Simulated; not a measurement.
## Fe2As: computed properties

Method: DFT PBE, scalar-relativistic, plane waves, PAW.

Plane waves to 420 eV, a k mesh through Γ of 10×10×6 on the computed 6-atom cell and Gaussian smearing (0.10 eV); collinear spin from starting moments 0.97 0.97 2.73 2.73 0 0 μB.

The structure is relaxed at this level of theory with its symmetry kept. Whether it is the stable form of this composition wasn't checked.

```cif
data_structure
_symmetry_space_group_name_H-M 'P 1'
_symmetry_Int_Tables_number 1
_cell_length_a 3.6715
_cell_length_b 3.6715
_cell_length_c 5.7769
_cell_angle_alpha 90.000
_cell_angle_beta 90.000
_cell_angle_gamma 90.000
_cell_volume 77.87
loop_
_atom_site_label
_atom_site_type_symbol
_atom_site_fract_x
_atom_site_fract_y
_atom_site_fract_z
_atom_site_occupancy
Fe1 Fe 0.00000 0.00000 0.00000 1
Fe2 Fe 0.50000 0.50000 0.00000 1
Fe3 Fe 0.00000 0.50000 0.31452 1
Fe4 Fe 0.50000 0.00000 0.68548 1
As1 As 0.00000 0.50000 0.73458 1
As2 As 0.50000 0.00000 0.26542 1
```

(1) Formation energy from the elements' standard states (uncorrected)?

(2) Density of states at the Fermi level?

(3) Löwdin character within 0.5 eV of the Fermi level?

(4) Bader charges (e)?

(5) Total moment?

(6) Site moments (μB; atoms counted from 1 over the whole cell)?

Only parallel moments were tried here.

Only this magnetic start was tried.

Answers

(1) -0.061 eV/atom.

(2) 4.71 states/eV per cell.

(3) Fe 3d 88 %.

(4) Fe (2 in the cell) 0.11, Fe (2 in the cell) 0.46, As (2 in the cell) -0.57.

(5) 6.64 μB per cell.

(6) Fe (atom 1) 0.88, Fe (atom 2) 0.88, Fe (atom 3) 2.48, Fe (atom 4) 2.48.

Time and hardware: 3 timed runs behind this took 16 s to 7.4 min of wall time each, on one thread of Intel Xeon at 2.5 GHz (Skylake/Cascade Lake), where recorded. Launch command of the longest: `dft run input.yaml --threads 1 --pin off --max-ram 2560MiB --backend cpu --events-out ev --progress --plain --runs-dir out`. Some hosts were shared, so the times are rough. The program was a development build.
